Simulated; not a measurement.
Runs of the program on CuPd. It takes space group R-3m (No. 166, trigonal). The conventional cell has a = 2.709 Å, b = 2.709 Å, c = 12.657 Å, α = 90.00°, β = 90.00°, γ = 120.00°. Around Pd (site symmetry -3m) lie 6 Cu at 2.63 Å and 6 Pd at 2.71 Å. Cu (site symmetry -3m) has 6 Pd at 2.63 Å and 6 Cu at 2.71 Å as nearest neighbours. The cell comes from a database or a generator and needn't be the stable form of this composition.

```tsv
level	cell	target pressure (GPa)	gap on the mesh (eV)	pressure (GPa)	relaxed volume (Å³/atom)
r2SCAN	relaxed	-	none	0.0	13.36
r2SCAN	relaxed	0	none	0.0	13.36
r2SCAN	relaxed to 10 GPa	10	none	10.0	-
r2SCAN	relaxed to 2 GPa	2	none	2.0	-
r2SCAN+D4	relaxed	-	none	0.0	(a)
r2SCAN	relaxed to 5 GPa	5	none	5.0	-
r2SCAN+D3(BJ)	relaxed	-	none	0.0	13.09
r2SCAN+D3(BJ)-ATM	relaxed	-	none	0.0	13.25
```

Alike in all rows: task relaxation of cell and atoms; potentials or basis built-in PAW; no spin polarisation; k mesh 11 × 11 × 11; cutoff (eV) 500; smearing fermi-dirac 0.05 eV.

Q: Fill in the values left out.

A: (a) 13.22.

Caveats: the plane-wave basis is chosen anew once the cell has moved, so the energies of steps on either side of that aren't comparable; the PAW data sets come from PBE, with cores solved anew for the run's functional, which leaves a small shift of forces and pressure; pairwise dispersion overbinds metals, which lowers pressure and volume (some runs); the dispersion damping was fitted for another functional or another form of the correction (some runs).

A k mesh can miss the band edges, and the runs leave out spin-orbit coupling on Pd.

A gap of «none» marks a metal or a gap under the smearing width.

Timing: 8 timed runs behind this (inputs of 2 atoms) needed 19 to 46 s of wall time each (median 36 s), on 2 threads of Arm Neoverse V1. Among them: r2SCAN cell relaxation (5 runs), 19 to 46 s each; r2SCAN+D3(BJ) cell relaxation, 35 s; r2SCAN+D4 cell relaxation, 38 s. Launch command: `dft run input.yaml --threads 2 --pin off --max-ram 5632MiB --backend cpu --events-out ev --progress --plain --runs-dir out`. This isn't a like-for-like benchmark. The hosts were shared, so the times are rough. The program was a development build.
